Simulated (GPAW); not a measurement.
# CSO (Cm) in GPAW: a series of runs, part 2 of 2

GPAW 26.7.0.

## (3) Optical spectrum by the Bethe-Salpeter equation, LDA

run.py

```python
import numpy as np
from ase import Atoms
from ase.dft.bandgap import bandgap
from ase.io import write
from gpaw import GPAW, PW
from gpaw.response.bse import BSE

atoms = Atoms(['S', 'O', 'C'],
              cell=[[2.600716, -3.627861, 0.0],
                    [2.600716, 3.627861, 0.0],
                    [-0.93099, 0.0, 4.141623]],
              scaled_positions=[[0.311682, 0.311682, 0.998505],
                                [0.783742, 0.783742, 0.436429],
                                [0.580387, 0.580387, 0.248345]],
              pbc=True)

calc = GPAW(mode=PW(600),
            xc='LDA',
            kpts={'size': (5, 5, 5), 'gamma': True},
            occupations={'name': 'fermi-dirac', 'width': 0.001},
            nbands=17,
            convergence={'density': 1e-06},
            maxiter=150,
            txt='gpaw.txt')
atoms.calc = calc
energy = atoms.get_potential_energy()
calc.write('gs.gpw')
write('result.traj', atoms)
print(f'Energy: {energy:.6f} eV')
print('Fermi level:', round(calc.get_fermi_level(), 4), 'eV')
print(f'Gap: {bandgap(calc)[0]:.4f} eV, direct: {bandgap(calc, direct=True)[0]:.4f} eV')

dense = calc.fixed_density(kpts={'size': (4, 4, 4), 'gamma': True},
                           nbands=74, convergence={'bands': 68, 'eigenstates': 1e-7},
                           update_fermi_level=True, txt='dense.txt')
dense.write('dense.gpw', mode='all')
gap = bandgap(dense, direct=True)[0]
print(f'Direct gap on the dense mesh: {gap:.4f} eV')

bse = BSE('dense.gpw',
          ecut=40,
          valence_bands=range(5, 8),
          conduction_bands=range(8, 11),
          nbands=68,
          mode='BSE',
          integrate_gamma='sphere',
          direction=0,
          txt='bse.txt',
          eshift=4.2)
bse.get_dielectric_function(w_w=np.linspace(0, 19, 381), eta=0.1, filename='bse.csv', write_eig='eig.dat')
_, energies, weights = np.loadtxt('eig.dat', unpack=True)
bright = energies[weights > 1e-3 * weights.max()]
print(f'Lowest exciton {energies.min():.4f} eV, lowest bright one {bright.min():.4f} eV')
```

Potentials or basis: the program's PAW data sets (release 1.2.1) made for this functional, pw.

The run is started by

```
$ OMP_NUM_THREADS=1 python run.py
```

gpaw.txt:

```text
__  _  _
 | _ |_)|_||  |
 |__||  | ||/\| - 26.7.0

Input parameters:
  mode=PW(ecut=600.0),
  convergence={'density': 1e-06},
  kpts=MonkhorstPack(size=(5, 5, 5), gamma=True),
  maxiter=150,
  nbands=17,
  occupations=Occupations(name='fermi-dirac', width=0.001),
  xc=XC(name='LDA')

Diagonalizing LCAO Hamiltonian
Converting LCAO to pw mode

       S

              O
            C

Atoms  # Å, Bohr magnetons
|   | symbol |        x |         y |        z |    initial magnetic moments |
|---|--------|----------|-----------|----------|-----------------------------|
| 0 |      S | 0.691595 | -0.000000 | 4.135431 | ( 0.0000,  0.0000,  0.0000) |
| 1 |      O | 3.670270 |  0.000000 | 1.807524 | ( 0.0000,  0.0000,  0.0000) |
| 2 |      C | 2.787637 | -0.000000 | 1.028551 | ( 0.0000,  0.0000,  0.0000) |

Unit cell  # Å
| periodic |         x |         y |        z |  lengths |     angles |
|----------|-----------|-----------|----------|----------|------------|
|      yes |  2.600716 | -3.627861 | 0.000000 | 4.463754 |  97.341326 |
|      yes |  2.600716 |  3.627861 | 0.000000 | 4.463754 |  97.341326 |
|      yes | -0.930990 |  0.000000 | 4.141623 | 4.244972 | 108.728558 |

Number of symmetries: 2
Symmetry operations  # r_c * U_cc + t_c -> r_c
|   | kind |            matrix            |
|---|------|------------------------------|
| 0 |  E   |  1, 0, 0,  0, 1, 0,  0, 0, 1 |
| 1 |  σ   |  0, 1, 0,  1, 0, 0,  0, 0, 1 |

BZ-sampling:
  Number of BZ points: 125
  Number of IBZ points: 39

  Monkhorst-Pack size: [5, 5, 5]
  Monkhorst-Pack shift: [0, 0, 0]

K-points  # in reciprocal-cell coordinates
|     |                                coordinates |     weight |
|-----|--------------------------------------------|------------|
|   0 | (  0.00000000,   0.00000000,   0.00000000) | 0.00800000 |
|   1 | (  0.00000000,   0.00000000,   0.20000000) | 0.01600000 |
|   2 | (  0.00000000,   0.00000000,   0.40000000) | 0.01600000 |
|   3 | (  0.20000000,  -0.20000000,   0.00000000) | 0.01600000 |
|   4 | (  0.20000000,  -0.20000000,   0.20000000) | 0.03200000 |
|   5 | (  0.20000000,  -0.20000000,   0.40000000) | 0.03200000 |
|   6 | (  0.20000000,   0.00000000,  -0.40000000) | 0.03200000 |
|   7 | (  0.20000000,   0.00000000,  -0.20000000) | 0.03200000 |
|   8 | (  0.20000000,   0.00000000,   0.00000000) | 0.03200000 |
|   9 | (  0.20000000,   0.00000000,   0.20000000) | 0.03200000 |
| ... |                                            |            |
|  38 | (  0.40000000,   0.40000000,   0.40000000) | 0.01600000 |

Plane wave coefficients: 2631
Cutoff: 600.0 eV

Spin-components: 1 (collinear spins)
Bands:           17
Projectors:      15
Spin-degeneracy: 2
Datatype:        complex128

Parallelization:
  kpt:    1
  domain: 1
  band:   1

Density:
  Valence electrons: 16.0
  Components: 1
  Grid points: [27 27 24]
  Charge: 0.0  # |e|

Potential:
  Grid points: [27 27 24]

species:
  S:
    name:    Sulfur
    Z:       16.0
    valence: 6
    core:    10
    charge:  0.0  # [|e|]
    compensation charges:
      type: gauss
      rc: 0.24  # [Å]
      lmax: 2
    cutoffs:
      filter: 1.77  # [Å]
      core: 1.66  # [Å]
    projectors
    | kind |    occ | energy [eV] | rcut [Å] |
    |------|--------|-------------|----------|
    |   3s |  2.000 |     -17.278 |    0.974 |
    |   3p |  4.000 |      -7.106 |    0.979 |
    |    s |        |       9.933 |    0.974 |
    |    p |        |      20.105 |    0.979 |
    |    d |        |       0.000 |    0.900 |

    Using partial waves for S as LCAO basis

  O:
    name:    Oxygen
    Z:       8.0
    valence: 6
    core:    2
    charge:  0.0  # [|e|]
    compensation charges:
      type: gauss
      rc: 0.21  # [Å]
      lmax: 2
    cutoffs:
      filter: 1.17  # [Å]
      core: 0.83  # [Å]
    projectors
    | kind |    occ | energy [eV] | rcut [Å] |
    |------|--------|-------------|----------|
    |   2s |  2.000 |     -23.752 |    0.688 |
    |   2p |  4.000 |      -9.195 |    0.598 |
    |    s |        |       3.459 |    0.688 |
    |    p |        |      18.016 |    0.598 |
    |    d |        |       0.000 |    0.619 |

    Using partial waves for O as LCAO basis

  C:
    name:    Carbon
    Z:       6.0
    valence: 4
    core:    2
    charge:  0.0  # [|e|]
    compensation charges:
      type: gauss
      rc: 0.20  # [Å]
      lmax: 2
    cutoffs:
      filter: 1.14  # [Å]
      core: 1.14  # [Å]
    projectors
    | kind |    occ | energy [eV] | rcut [Å] |
    |------|--------|-------------|----------|
    |   2s |  2.000 |     -13.639 |    0.635 |
    |   2p |  2.000 |      -5.414 |    0.635 |
    |    s |        |      13.573 |    0.635 |
    |    p |        |      21.797 |    0.635 |
    |    d |        |       0.000 |    0.635 |

    Using partial waves for C as LCAO basis

Reference energy: -13871.294550  # eV

eigensolver:
  PPCG
  Converge bands: occupied
  niter=2

density mixing:
  MSR1-Mixer
  Pratt-step length: 0.05
  Maximum mixing coefficient: 0.75
  Old densities: 10
  SVD Regularization: 0.005
  Good broyden scale: 1.0
  Trust region scale: 1.0
  Backstep threshold: 4.0
  History deletion threshold: 6.0
  Fourier metric: weight=20.0, sigma=0.015

occupation numbers:
  Fermi-Dirac:
    width: 0.0010  # eV

poisson solver:
  ecut: 4800.0  # eV

xc functional:
  name: None

convergence criteria:
- Maximum integral of absolute [dens]ity change: 1e-06 electrons / valence electron
- Maximum [total energy] change in last 3 cyles: 0.0005 eV / valence electron
- Maximum integral of absolute [eigenst]ate change: 4e-08 eV^2 / valence electron
maximum number of iterations: 150

SCF iterations
|iter     | |      energy | eigst |  dens |
|---------|-|-------------|-------|-------|
|iter:   1| |  -22.717179 | +0.52 |       |
|iter:   2| |  -22.425950 | -1.60 | -0.91 |
|iter:   3| |  -21.610305 | -1.50 | -0.97 |
|iter:   4| |  -21.585050 | -2.52 | -1.46 |
|iter:   5| |  -21.578160 | -3.08 | -1.79 |
|iter:   6| |  -21.577413c| -3.75 | -2.28 |
|iter:   7| |  -21.577329c| -5.06 | -2.81 |
|iter:   8| |  -21.577338c| -5.84 | -3.22 |
|iter:   9| |  -21.577338c| -7.21 | -3.93 |
|iter:  10| |  -21.577338c| -7.47c| -4.58 |
|iter:  11| |  -21.577338c| -8.15c| -5.27 |
|iter:  12| |  -21.577338c| -8.68c| -6.10c|

Converged in 12 steps
Energy contributions relative to reference atoms: (reference = -13871.294550)

Energy contributions:
  Kinetic:          21.402770
  Coulomb:         -24.569817
  Zero:              0.225428
  External:          0.000000
  Xc:              -18.635718
  Entropy:          -0.000000
  Spinorbit:         0.000000
  ----------------------------
  Free energy:     -21.577338
  Extrapolated:    -21.577338

dipole moment: (-2.959656, -0.000000, 12.584797)  # |e|*Ang

Fermi level: -0.567
Eigenvalues  # (at kpt = [0.000, 0.000, 0.000])
| band index |      eig [eV] | occ [0-2] |
|------------|---------------|-----------|
|          0 |       -23.378 |     2.000 |
|          1 |       -15.819 |     2.000 |
|          2 |        -8.932 |     2.000 |
|          3 |        -6.743 |     2.000 |
|          4 |        -6.677 |     2.000 |
|          5 |        -6.493 |     2.000 |
[... 9 lines left out ...]
|         15 |        10.366 |     0.000 |
|         16 |        11.950 |     0.000 |

Gap: 4.829 eV
Transition (v -> c):
  (s=0, k=26, n=7, [0.40, 0.00, 0.00]) -> (s=0, k=7, n=8, [0.20, 0.00, -0.20])
Direct/indirect transitions are different
Direct gap: 4.913 eV
Transition at: (s=0, k=7, n=7, [0.20, 0.00, -0.20])
# Writing to gs.gpw (mode='')
```

stdout:

```text
Energy: -21.577338 eV
Fermi level: -0.5665 eV
Gap: 4.8291 eV, direct: 4.9127 eV
Direct gap on the dense mesh: 4.9315 eV
Lowest exciton 4.8539 eV, lowest bright one 7.6398 eV
```

Results:

- Free energy: -21.5773 eV
- Band gap on the k mesh, mean-field level: 4.83 eV, indirect (least direct gap 4.91 eV)
- Exciton binding energy: 4.28 eV

Lowest exciton energies (eV): 4.85, 4.91, 4.93, 7.59, 7.64, 7.84, 7.91, 7.92

Caveat: the band lists can cut through equal levels, which moves peak heights; the k mesh is coarse; on so coarse a mesh excitons come out too strongly bound; on this mesh the treatment of q = 0 moves the result by about a tenth of an eV; the long-wavelength limit can be off by a per cent or two; the static dielectric constant lacks the antiresonant part and is too small; spectra need much finer meshes, so this one isn't converged. A k mesh can miss the band edges.
